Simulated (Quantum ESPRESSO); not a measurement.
Crystal: TiSe2.

```
Se Ti
1.0
     3.53600    0.00000    0.00000
    -1.76800    3.06227    0.00000
     0.00000    0.00000    6.00400
Se Ti
2 1
Direct
  0.66667 0.33333 0.74480
  0.33333 0.66667 0.25520
  0.00000 0.00000 0.00000
```

| Item | Value |
| --- | --- |
| Program | Quantum ESPRESSO 7.5 |
| Task | single point |
| Functional | PBE |
| Potentials or basis | SSSP 1.3 efficiency PBE |
| Cutoff | 748 eV |
| Density cutoff | 5987 eV |
| k mesh | 9 × 9 × 5 |
| Occupations | fermi-dirac, width 0.05 eV |
| Spin | no spin polarisation |

On this cell: pressure 1.4 GPa; largest force 0.077 eV/Å; band gap on the k mesh none (metal or under the smearing width).

The same run follows on a disturbed copy (atoms moved at random, drawn with an rms of 0.05 Å):

```xyz
3
Lattice="3.5360 0.0000 0.0000 -1.7680 3.0623 0.0000 0.0000 0.0000 6.0040" Properties=species:S:1:pos:R:3 pbc="T T T"
Se    1.8049    1.0329    4.4610
Se   -0.0064    2.0581    1.5336
Ti    0.0282   -0.0664    0.0258
```

Task: What changes?

Result: The energy (extrapolated to zero smearing) moves by +7.0 meV/atom; pressure 1.4 GPa; largest force 0.490 eV/Å; band gap on the k mesh none (metal or under the smearing width).

Forces in eV/Å, atoms in the order of the input:
```
Se  -0.088 -0.116  0.144
Se   0.172 -0.171  0.244
Ti  -0.084  0.287 -0.388
```

Stress tensor (GPa, compression positive):
```
 1.25 -0.28  0.92
-0.28  0.86 -0.16
 0.92 -0.16  2.15
```

Caveats: this functional lacks dispersion, which binds the layers, so the pressure and a relaxed spacing across them are unreliable (some runs).

Of two timed runs behind this (PBE single point; inputs of 3 atoms), the shorter took 71 s of wall time and the longer 3.4 min, on one thread of Arm Neoverse V1. Launch command of the longer: `OMP_NUM_THREADS=1 pw.x -in pw.in > pw.out`. The hosts were shared with other jobs.
